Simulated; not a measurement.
**Li2CO3: Field gradients at the nuclei**

The cell is an entry of the Crystallography Open Database (COD) whose atoms were relaxed with PBE, the cell held.

```cif
data_Li2CO3
_symmetry_space_group_name_H-M 'C2/c'
_symmetry_Int_Tables_number 15
_cell_length_a 8.3593
_cell_length_b 4.9725
_cell_length_c 6.1975
_cell_angle_alpha 90.000
_cell_angle_beta 114.830
_cell_angle_gamma 90.000
loop_
_atom_site_label
_atom_site_type_symbol
_atom_site_symmetry_multiplicity
_atom_site_Wyckoff_symbol
_atom_site_fract_x
_atom_site_fract_y
_atom_site_fract_z
Li Li 8 f 0.6976 0.9472 0.8358
C C 4 e 0.5000 0.5670 0.2500
O7 O 4 e 0.5000 0.8244 0.2500
O9 O 8 f 0.1475 0.9358 0.3127
```

One atom of each set is listed; the run and its k-mesh use a cell of 12 atoms with edges of 4.86, 4.86, 6.20 Å.

Computed with an electronic-structure code: DFT, PBE, plane waves and PAW, scalar-relativistic, 420 eV cutoff, Γ-centred 5×5×4 k-points, Fermi–Dirac smearing 0.02 eV.

C_Q = eQV_zz/h, which is 24.18 MHz for Q = 1 b and V_zz = 10²¹ V/m²; η = (V_xx − V_yy)/V_zz. ν_Q = 3|C_Q|/[2I(2I − 1)].

Li-7: I = 3/2, Q = -40.10 mb; O-17: I = 5/2, Q = -25.58 mb. Quadrupole moments are those of Pyykkö's year-2017 table.

```csv
site,atoms,first shell,C_Q (MHz),η,ν_Q (MHz)
Li,4,4 O at 1.89–2.01 Å; also 3 O at 3.09–3.25 Å,-0.079,0.83,0.039
O7,2,"1 C at 1.28 Å, 2 Li at 1.89 Å; also 2 Li at 3.10 Å",7.39,0.97,1.11
O9,4,"1 C at 1.30 Å, 3 Li at 1.94–2.01 Å; also 2 Li at 3.09–3.25 Å",-7.74,0.88,1.16
```

C has no stable isotope with a ground-state quadrupole moment in the table, so these sites are left out.

With these PAW files V_zz is typically within 2 to 3 % of all-electron values, but misses above 10 % occur on Li. Where η is near 1 the sign of V_zz means little.

Run time: the run behind this (12 atoms in its input) needed 35 s on one thread of Intel Xeon Platinum 8375C (Ice Lake). The command was `dft run input.yaml --threads 1 --pin off --max-ram 2560MiB --backend cpu --events-out ev --progress --plain --runs-dir out`. The host was shared, so the time is rough. The program was a development build.
